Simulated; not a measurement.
**Y3Sn under changes of volume**

One of the cells (28.446 Å³/atom); the others are scaled copies at fixed shape and fractional positions:

```
Sn Y
1.0
     0.00000    3.84606    3.84606
     3.84606    0.00000    3.84606
     3.84606    3.84606    0.00000
Sn Y
1 3
Direct
  0.50000 0.50000 0.50000
  0.75000 0.75000 0.75000
  0.25000 0.25000 0.25000
  0.00000 0.00000 0.00000
```

The cell comes from a database or a generator and needn't be the stable form of this composition.

```yaml
Program: an electronic-structure code
Functional: PBE
Potentials_or_basis: built-in PAW
Cutoff: "420 eV (not typed: the program's choice for these potentials)"
k_mesh: 6 × 6 × 6
Occupations: fermi-dirac, width 0.05 eV
Spin: no spin polarisation
```

| volume (Å³/atom) | energy over the lowest point (meV/atom) | pressure (GPa) |
| --- | --- | --- |
| 26.739 | 13.76 | 3.2 |
| 27.308 | 4.96 | 1.9 |
| 27.877 | 0.52 | 0.7 |
| 28.446 | 0.00 | -0.3 |
| 29.015 | 3.03 | -1.3 |
| 29.584 | ? | ? |
| 30.153 | 18.34 | -2.9 |

Task: What does the run at 29.584 Å³/atom give?

Result: Energy over the lowest point 9.25 meV/atom; pressure -2.1 GPa.

Worked out: A Birch-Murnaghan fit of order 3 (a polynomial in V^(-2/3)) to the other rows has its minimum at 28.24 Å³/atom with B0 = V·E''(V) = 51 GPa and B' = 4.1. It gives 9.24 meV/atom at 29.584 Å³/atom, against the run's 9.25, and -dE/dV = -2.2 GPa, against -2.1.

Energies are extrapolated to zero smearing.

Timing: 7 timed runs behind this (PBE single point; inputs of 4 atoms) took 1.6 to 2.3 s of wall time each (median 1.8 s), on 2 threads of Arm Neoverse V1. Launch command: `dft run input.yaml --threads 2 --pin off --max-ram 5120MiB --backend cpu --events-out ev --progress --plain --runs-dir out`. The hosts were shared, and the program was a development build.
